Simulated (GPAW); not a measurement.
Runs of GPAW 26.7.0 on Mg. The structure is hexagonal, space group P6_3/mmc (No. 194). The conventional cell has a = 3.209 Å, b = 3.209 Å, c = 5.210 Å, α = 90.00°, β = 90.00°, γ = 120.00°. Around Mg (site symmetry -6m2) lie 12 Mg at 3.20 to 3.21 Å. 

```tsv
task	level	potentials or basis	cell	k mesh	cutoff (eV)	maxiter	optimizer	fmax	max steps	target pressure	mesh quality	gap on the mesh (eV)	pressure (GPa)	relaxed volume (Å³/atom)
relaxation of cell and atoms	PBE	GPAW PAW data sets (gpaw-data 1.2.1), pw	relaxed	7 × 7 × 4	800	150	BFGS	0.01 eV/Å	60	-	not flagged	none	0.0	(a)
single point	HSE06	GPAW PAW data sets (gpaw-data 1.2.1), pw	as given	4 × 4 × 2	600	60	-	-	-	-	coarse	none	-	-
relaxation of cell and atoms	PBE+D3	GPAW PAW data sets (gpaw-data 1.2.1), pw	relaxed	7 × 7 × 4	800	150	BFGS	0.02 eV/Å	40	-	not flagged	none	0.0	22.27
relaxation of cell and atoms	RPBE	the program's PAW data sets (release 1.2.1) made for this functional, pw	relaxed to 20 GPa	7 × 7 × 4	800	150	FIRE	0.01 eV/Å	40	20 GPa	not flagged	none	20.0	-
band structure	LDA	the program's PAW data sets (release 1.2.1) made for this functional, pw	as given	7 × 7 × 4	800	150	-	-	-	-	not flagged	-	-2.3	-
```

Alike in all rows: no spin polarisation; smearing fermi-dirac 0.05 eV.

Q: Fill in the values left out.

A: (a) 23.08.

Caveats: some runs use coarse meshes; the real-space grid changes only in steps as the cell moves (some runs); exact exchange converges slowly with the k mesh, and this mesh is small (some runs); the PAW data sets were made with another functional, which shifts forces and pressure a little (some runs); pairwise dispersion overbinds metals, which lowers pressure and volume (some runs); the volume moved by over 15 % at a fixed basis, so the end points are rough (some runs).

A gap of «none» marks a metal or a gap under the smearing width.

Wall times with 2 atoms in the input: LDA band structure, 49 s; PBE+D3 cell relaxation, 1.7 min; PBE cell relaxation, 1.9 min; RPBE cell relaxation, 3.6 min; HSE06 single point, 19 min. They ran on one thread of Arm Neoverse V2. This isn't a like-for-like benchmark. The hosts were shared with other jobs, which can slow a run.
